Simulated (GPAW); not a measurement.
## CSO in GPAW: the effect of strain uniaxial z

CSO:

```
CELL_PARAMETERS angstrom
3.29399 1.90179 1.94258
-3.29399 1.90179 1.94258
0.00000 -3.80357 1.94258
ATOMIC_POSITIONS crystal
S 0.54100 0.54100 0.54100
O 0.99149 0.99149 0.99149
C 0.79770 0.79770 0.79770
```

The cell comes from a database or a generator and needn't be the stable form of this composition.

Alike in all runs:

```yaml
Program: GPAW 26.7.0
Task: band structure
Functional: PBEsol
Potentials_or_basis: PAW data sets generated in the run's folder for this functional
Cutoff: 800 eV
Basis: pw
k_mesh: 4 × 4 × 4
Occupations: fermi-dirac, width 0.05 eV
Spin: no spin polarisation
Maxiter: 150
Band_path: GPZQGFP1Q1LZ
Band_points: 80
```

Q: One run gave: gap on the mesh 4.85 eV; pressure -2.3 GPa; largest force 1.80 eV/Å. Which strain uniaxial z did it use?
A. -0.01
B. -0.02
C. 0.01
D. 0.04
E. 0

A: C.

```tsv
strain uniaxial z	gap on the mesh (eV)	pressure (GPa)	largest force (eV/Å)
-0.04	5.33	8.4	4.82
-0.02	5.16	3.5	1.98
-0.01	5.06	1.4	1.04
0	4.95	-0.5	0.86
0.01	4.85	-2.3	1.80
0.02	4.74	-4.0	2.83
0.04	4.53	-6.9	4.64
```

Caveats: the density grid can change from cell to cell, which puts small steps into energies and stress; forces of over 1 eV/Å show positions far from the minimum, so gaps and moduli don't describe the material at rest (some runs); the mesh misses the band edges, which the band path finds closer together (some runs).

Timing: 7 timed runs behind this (PBEsol band structure; inputs of 3 atoms) took 2.8 to 3.3 min of wall time each (median 2.9 min), on one thread of Intel Xeon at 2.5 GHz (Skylake/Cascade Lake). The hosts were shared with other jobs, which can slow a run.
